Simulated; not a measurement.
## Al2Ru: checking dH/dP = V

All numbers below come from DFT PBE, scalar-relativistic, plane waves, PAW. Settings: 420 eV cutoff, 18×18×18 k-mesh, Gaussian smearing of 0.10 eV, no spin polarisation.

The relaxed crystal:

```
CELL_PARAMETERS angstrom
-1.57486 1.57486 4.23724
1.57486 -1.57486 4.23724
1.57486 1.57486 -4.23724
ATOMIC_POSITIONS crystal
Al 0.65936 0.65936 0.00000
Al 0.34064 0.34064 0.00000
Ru 0.00000 0.00000 0.00000
```

Cell and atoms were relaxed at each target pressure within the start's symmetry (I4/mmm), at zero temperature; other phases can be more stable under pressure. H = E + PV with P the target; E is the free energy at the smearing used, whose derivative the pressure is, per atom and counted from zero pressure. The mesh named is that at zero pressure; some other pressures ran on another.

```tsv
P (GPa)	V (Å³/atom)	E − E0 (meV)	H − H0 (meV)
0	14.012	0.0	0.0
1	13.932	0.3	87.2
4	13.700	3.8	345.9
12	13.168	29.8	1016.1
25	12.482	107.8	2055.4
50	11.530	325.9	3924.1
90	10.503	765.4	6665.6
```

Q: Thermodynamics gives dH/dP = V along a relaxed path. Integrate V over P by the trapezoid rule and compare with the computed enthalpies.

A: With 1 eV/Å³ = 160.22 GPa, each step adds the mean volume times ΔP / 160.22:
```tsv
P (GPa)	∫V dP (meV)	H − H0 (meV)	difference (meV)
1	87.2	87.2	0.0
4	345.9	345.9	0.1
12	1016.7	1016.1	0.6
25	2057.3	2055.4	1.9
50	3930.7	3924.1	6.6
90	6681.1	6665.6	15.6
```

V(P) curves upward, so the trapezoid rule runs high; integrating a smooth curve through the same points puts that excess at about 15.1 meV at 90 GPa, against the 15.6 meV found.

Q: At 90 GPa, how much of the enthalpy change is stored energy and how much is the PV term?

A: E rises by 765 meV/atom and PV is 90 × 10.503 / 160.22 = 5900 meV/atom, so PV makes 89 % of ΔH. So between rival structures at high pressure a small difference in volume can outweigh the difference in energy: 1 % of this volume is worth 59.0 meV/atom at this pressure.

Q: What bulk modulus do the lowest pressures give?

A: From the pressures that the runs reached, -1.00 GPa (14.099 Å³) and 1.00 GPa (13.932 Å³), B = −ΔP/Δln V = 2.00 / 0.0119 = 168 GPa, a mean over that range.

Cost: 8 of the runs behind this (inputs of 3 atoms) took 65 s to 1.7 min of wall time each (median 72 s), on one thread of Arm Neoverse V2 (where recorded). Among them: PBE cell relaxation, 65 s. Some hosts were shared, so the times are rough. The program was a development build.
